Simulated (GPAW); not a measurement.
# BiTeBr: band structure with PBEsol

**Measured values to compare with.**

From “Strongly spin-orbit coupled two-dimensional electron gas emerging near the surface of polar semiconductors”, 2012, arxiv:1212.1552, for a bulk crystal of BiTeBr: band gap 0.6 eV (optical).

The system is BiTeBr.

```
Bi Te Br
1.0
     4.30963    0.00000    0.00000
    -2.15481    3.73224    0.00000
     0.00000    0.00000    6.80777
Bi Te Br
1 1 1
Cartesian
  0.0000 0.0000 0.0419
  0.0000 2.4882 1.7764
  2.1548 1.2441 4.9896
```

The cell is a database's computed one.

- Program: GPAW 26.7.0
- Task: band structure
- Functional: PBEsol
- Potentials or basis: PAW data sets generated in the run's folder for this functional
- Cutoff: 600 eV
- Basis: pw
- k mesh: 7 × 7 × 4
- Occupations: fermi-dirac, width 0.05 eV
- Spin: spin-orbit coupling, no magnetisation
- Maxiter: 150
- Band path: GMKGALHA,LM,KH
- Band points: 80
- spin axis theta (degrees): 90
- spin axis phi (degrees): 0
- Soc after scf: second variation

- Pressure: -1.2 GPa
- Largest force: 0.113 eV/Å
- Band gap on the k mesh: 0.45 eV, indirect (least direct gap 0.46 eV)
- Band gap along the path: 0.17 eV, direct

Forces in eV/Å, atoms in the order of the input:
```
Bi   0.000  0.000 -0.020
Te   0.000  0.000 -0.093
Br   0.000  0.000  0.113
```

Stress tensor (GPa, compression positive):
```
-1.21  0.00  0.00
 0.00 -1.21  0.00
 0.00  0.00 -1.07
```

Levels at the corners of the path, in eV from the valence-band top:
```tsv
point	band 26	band 27	band 28	band 29	band 30	band 31
Γ	-0.55	-0.39	-0.39	0.36	0.36	2.18
M	-1.36	-0.71	-0.71	1.23	1.24	2.95
K	-1.84	-1.38	-1.23	2.14	2.63	3.45
Γ	-0.55	-0.39	-0.39	0.36	0.36	2.18
A	-0.32	-0.22	-0.22	0.21	0.22	1.95
L	-1.37	-1.25	-1.25	1.64	1.64	2.80
H	-1.08	-0.80	-0.70	1.26	1.94	2.40
A	-0.32	-0.22	-0.22	0.21	0.22	1.95
L	-1.37	-1.25	-1.25	1.64	1.64	2.80
M	-1.36	-0.71	-0.71	1.23	1.24	2.95
K	-1.84	-1.38	-1.23	2.14	2.63	3.45
H	-1.08	-0.80	-0.70	1.26	1.94	2.40
```

It took 4.1 min on 1 thread of Intel(R) Xeon(R) Processor @ 2.50GHz (Skylake/Cascade Lake), on a shared host, peak memory 0.6 GiB.

Measured gap of BiTeBr: 0.6 eV (optical; quoted in “Strongly spin-orbit coupled two-dimensional electron gas emerging near the surface of polar semiconductors”, 2012, arxiv:1212.1552). This calculation gives 0.17 eV (-0.43 eV). The value is that of PBEsol, without temperature or zero-point motion. Semilocal functionals fall short of measured gaps as a rule. The cell is a database's relaxed one, not the measured one, which moves gaps too.

Caveat: spin-orbit coupling was added after a scalar SCF, so levels and gaps hold it while energy, forces, pressure and moments don't; this program's spin-orbit splittings come out too wide for heavy elements; the mesh misses the band edges, which the band path finds closer together; this functional lacks dispersion, which binds the layers, so the pressure and a relaxed spacing across them are unreliable.
